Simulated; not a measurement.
# LaIrGe3

Method: PBE, scalar-relativistic; no spin polarisation; PAW, 420 eV, Γ-centred 10×10×10 mesh, 0.05 eV Gaussian smearing; PAW files: the program's generated set soft_2.

```cif
data_structure
_symmetry_space_group_name_H-M 'P 1'
_symmetry_Int_Tables_number 1
_cell_length_a 5.9889
_cell_length_b 5.9889
_cell_length_c 5.9889
_cell_angle_alpha 136.120
_cell_angle_beta 136.120
_cell_angle_gamma 63.796
_cell_volume 101.84
loop_
_atom_site_label
_atom_site_type_symbol
_atom_site_fract_x
_atom_site_fract_y
_atom_site_fract_z
_atom_site_occupancy
Ge1 Ge 0.34252 0.84252 0.50000 1
Ge2 Ge 0.84252 0.34252 0.50000 1
Ge3 Ge 0.00050 0.00050 0.00000 1
Ir1 Ir 0.23856 0.23856 0.00000 1
La1 La 0.57894 0.57894 0.00000 1
```

The chain of runs began from a structure of the Materials Project database, expanded in volume; all values here are this work's own. Such entries can be computed or ordered models and not known phases.

The geometry was relaxed with PBE and stays fixed; the gap of the first row includes a band path, the others are on their meshes. A negative pressure means that the level wants a smaller cell.

```tsv
level	k-mesh	gap (eV)	P (GPa)	f electrons (Löwdin)	rough cost (core-min)
PBE	10×10×10	metal	0.0	0.25	–
r²SCAN	10×10×10, 500 eV	metal	-2.2	0.23	2.5
PBEsol	10×10×10	metal	-4.4	0.25	1.2
```

Q: Give the gap and the pressure for PBE with spin–orbit coupling (10×10×10).

A: Gap zero (metallic), pressure 0.0 GPa; cost roughly 11 core-minutes.

Q: And under LDA (10×10×10): gap, pressure?

A: Gap zero (metallic), pressure -6.9 GPa; cost about 70 core-seconds.

**Why the levels differ.**

To first order a pressure P at this geometry moves the equilibrium volume by ΔV/V ≈ P/B0, with B0 = 102 GPa from PBE's equation of state: r²SCAN −2.20/102.2 = −2.2 %, about 19.9 Å³/atom; PBEsol −4.42/102.2 = −4.3 %, about 19.5 Å³/atom; LDA −6.89/102.2 = −6.7 %, about 19.0 Å³/atom (from 20.37). These are estimates, not relaxations, and those over 6 % overshoot where the cell shrinks, since it stiffens.

The pressures rise from LDA over PBEsol to PBE. The gradient terms favour an uneven density and so weaken the binding; PBEsol's are smaller than PBE's, and LDA has none.

Pressures are a third of the stress tensor's trace; costs are rough, on shared cores (Arm Neoverse V1).
